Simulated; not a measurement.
What does this script print? It uses the Python package of the program (0.2.0).

`agsbte2.yaml`
```yaml
crystal:
  lattice:
    - [2.1449, 1.238359, 7.005333]
    - [-2.1449, 1.238359, 7.005333]
    - [0.0, -2.476717, 7.005333]
  atoms:
    - { symbol: Ag, position: [0.5, 0.5, 0.5] }
    - { symbol: Sb, position: [0.0, 0.0, 0.0] }
    - { symbol: Te, position: [0.24998, 0.24998, 0.24998] }
    - { symbol: Te, position: [0.75002, 0.75002, 0.75002] }
kpoints:
  mp_grid: { grid: [6, 6, 6] }
hamiltonian:
  xc: pbe
scf:
  occupations: { method: fermi_dirac, width: 0.15 }
basis:
  ecutwfc: 510
output:
  stress: true
  eigenvalues: true
```

`agsbte2.py`
```python
# -*- coding: utf-8 -*-
'''Run a YAML input for AgSbTe2 from Python.'''

import warnings

import dft as az
import numpy as np
import yaml

warnings.simplefilter('ignore', az.DeckWarning)

with open('agsbte2.yaml') as handle:
    tree = yaml.safe_load(handle)
print('sections:', list(tree))
out = az.Session.from_dict(tree).plan(threads=1).execute()
report = out.report

print('%-22s %14.5f eV' % ('F = E - TS', report['free_energy_ev']))
print('%-22s %14.5f eV' % ('E', report['internal_energy_ev']))
print('%-22s %14.5f eV' % ('Harris-Foulkes', report['harris_foulkes_ev']))
print('%-22s %14.5f eV' % ('Fermi level', report['fermi_energy_ev']))

fermi = report['fermi_energy_ev']
print('levels less the Fermi level (eV) at the first k-points')
for k, levels in list(zip(report['kpoints_frac'], report['eigenvalues_ev']))[:4]:
    print('k = ({:.3f}, {:.3f}, {:.3f})'.format(*k))
    print('   ', ' '.join(f'{e - fermi:.3f}' for e in levels))

# the stress is positive in compression
stress = np.array(report['stress_gpa'])
print(f'pressure {np.trace(stress) / 3:.3f} GPa')
print(np.round(stress, 3) + 0.0)
```

```console
$ python agsbte2.py
sections: ['crystal', 'kpoints', 'hamiltonian', 'scf', 'basis', 'output']
F = E - TS               -28035.23538 eV
E                        -28035.14507 eV
Harris-Foulkes           -28035.23538 eV
Fermi level                  10.85923 eV
levels less the Fermi level (eV) at the first k-points
k = (0.000, 0.000, 0.000)
    -91.650 -55.151 -55.145 -55.145 -36.994 -36.994 -36.993 -36.993 -36.992 -36.992 -36.988 -36.988 -36.987 -36.987 -29.612 -29.612 -29.609 -29.608 -29.608 -13.230 -11.424 -8.392 -4.591 -4.591 -4.254 -4.076 -4.076 -2.356 -2.100 -2.100 -1.825 -0.791 -0.791 0.639 0.954 0.954 3.375 5.572 5.676 5.676 5.923
k = (0.000, 0.000, 0.167)
    -91.650 -55.151 -55.145 -55.145 -36.994 -36.994 -36.993 -36.993 -36.992 -36.992 -36.988 -36.987 -36.987 -36.987 -29.612 -29.611 -29.608 -29.608 -29.608 -12.979 -11.329 -8.412 -4.772 -4.592 -4.410 -4.141 -4.095 -3.689 -2.648 -2.382 -1.759 -1.194 -0.332 0.450 1.681 1.946 3.922 4.616 5.559 5.741 5.862
k = (0.000, 0.000, 0.333)
    -91.650 -55.151 -55.146 -55.145 -36.994 -36.994 -36.994 -36.993 -36.992 -36.991 -36.988 -36.987 -36.987 -36.986 -29.614 -29.609 -29.609 -29.607 -29.607 -12.282 -11.159 -8.879 -5.139 -4.887 -4.687 -4.329 -4.020 -3.944 -3.663 -2.764 -1.880 -1.778 -1.097 0.396 2.584 2.621 4.082 4.678 6.046 6.075 6.768
k = (0.000, 0.000, -0.500)
    -91.650 -55.151 -55.146 -55.145 -36.994 -36.994 -36.993 -36.993 -36.991 -36.991 -36.987 -36.987 -36.986 -36.986 -29.615 -29.610 -29.609 -29.606 -29.606 -11.449 -11.427 -9.343 -5.761 -5.053 -4.768 -4.047 -3.927 -3.661 -3.141 -2.900 -2.794 -2.054 -1.758 -0.312 2.921 3.481 3.867 5.863 6.053 6.182 6.190
pressure 2.295 GPa
[[2.439 0.    0.   ]
 [0.    2.439 0.   ]
 [0.    0.    2.005]]
```

Reading the output:
- Total energies depend on the potentials; only differences at equal settings carry meaning. A total without «per atom» is that of the cell as typed.
- The computed bands are complete only to about 5.9 eV above the Fermi level.
- For a metal this k-point mesh is coarse: on a finer one energies can move by several to tens of meV an atom and pressures by half a GPa or more, differences at one mesh by less.
- Only differences from the Fermi energy are physical; the zero of the scale is a convention.
- The smearing is wide enough that free energy and stress hold a thermal part of the electrons.
- Of the deposited cell: the entry's cell lengths or inner coordinates differ somewhat from later room-temperature determinations.
- Pressure is positive in compression.
- The starting cell is as deposited in a crystallographic database; the results hold for this polymorph, which needn't be the stable one.
- Levels are Kohn-Sham eigenvalues on this mesh, without spin-orbit coupling.
- It ran for 11 s on 1 thread of Arm Neoverse V2, on a shared host, peak memory 0.54 GiB.

(A comment or docstring line of the script was reworded after the run, the code is as it ran; lines on the test bed's own set-up are left out of the output.)
